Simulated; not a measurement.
## Calculated gradients around a point defect for HgF2 with indium replacing Hg

Defect: indium replacing Hg, cell charge +1, 24 atoms; a supercell of HgF2 (fluorite type, Fm-3m) built from a Materials Project structure (computed, not necessarily an observed phase), with the ions relaxed around the defect (PBE).

Space group Fm-3m (No. 225); a = 11.1127 Å.

```csv
site,Wyckoff,site symmetry,x,y,z
In,4a,m-3m,0.0000,0.0000,0.0000
Hg2,24d,m.mm,0.2500,0.2500,0.0000
Hg8,4b,m-3m,0.5000,0.5000,0.5000
F9,32f,.3m,0.3726,0.3726,0.3726
F12,32f,.3m,0.8834,0.6166,0.6166
```

One atom of each set is listed; the run and its k-mesh use a cell of 24 atoms with edges of 7.86, 7.86, 7.86 Å.

The numbers come from a DFT calculation (PBE, plane waves and PAW, scalar-relativistic, 420 eV cutoff, Γ-centred 3×3×3 k-points, Fermi–Dirac smearing 0.01 eV, cell charge +1).

Conventions: |V_zz| ≥ |V_yy| ≥ |V_xx|, η = (V_xx − V_yy)/V_zz, C_Q = eQV_zz/h.

Moments used: Q(115In) = 772.0 mb; Q(201Hg) = 387.0 mb. A dash for C_Q marks nuclei without such a moment.

Task: List the sites by distance from the defect with their parameters.

Result: The run is not spin-polarised.

```tsv
site	atoms alike	distance (Å)	to the next image (Å)	V_zz (10²¹ V/m²)	η	C_Q (MHz)
In	1	0.00	7.86	0.00	–	0
F12	8	2.24	6.16	3.73	0.00	–
Hg2	6	3.93	3.93	-3.10	0.05	-29.0
F9	8	4.60	4.60	-0.60	0.00	–
Hg8	1	5.56	5.56	0.00	–	0
```

In the pure host every site is cubic and has no gradient, so all of these come from the defect and its images.

The impurity has 8 F at 2.24 Å.

The defect repeats with the cell of 24 atoms, so it feels its images. Hg2, F9 and Hg8 lie about as near to a second image as to the first, so V_zz and η there (zeros too) aren't those beside a lone defect. The relaxation keeps the site symmetry m-3m of the start, so the impurity can't leave its site; a start off the site could end lower. A uniform background compensates the cell's charge. Spin–orbit coupling is left out, which by the program's warning shifts gradients at and beside heavy atoms such as Hg by some per cent, and by up to a factor of two. With a gap of 1.0 eV on this mesh, small gradients can still move by 0.1 × 10²¹ V/m² or more as the k-mesh gets denser.

Cost: the run behind this (24 atoms in its input) took 46 s on one thread of AMD EPYC 9R14 (Zen 4). Command: `dft run input.yaml --threads 1 --pin off --max-ram 3072MiB --backend cpu --events-out ev --progress --plain --runs-dir out`. The machine was shared with other jobs. The program was a development build.
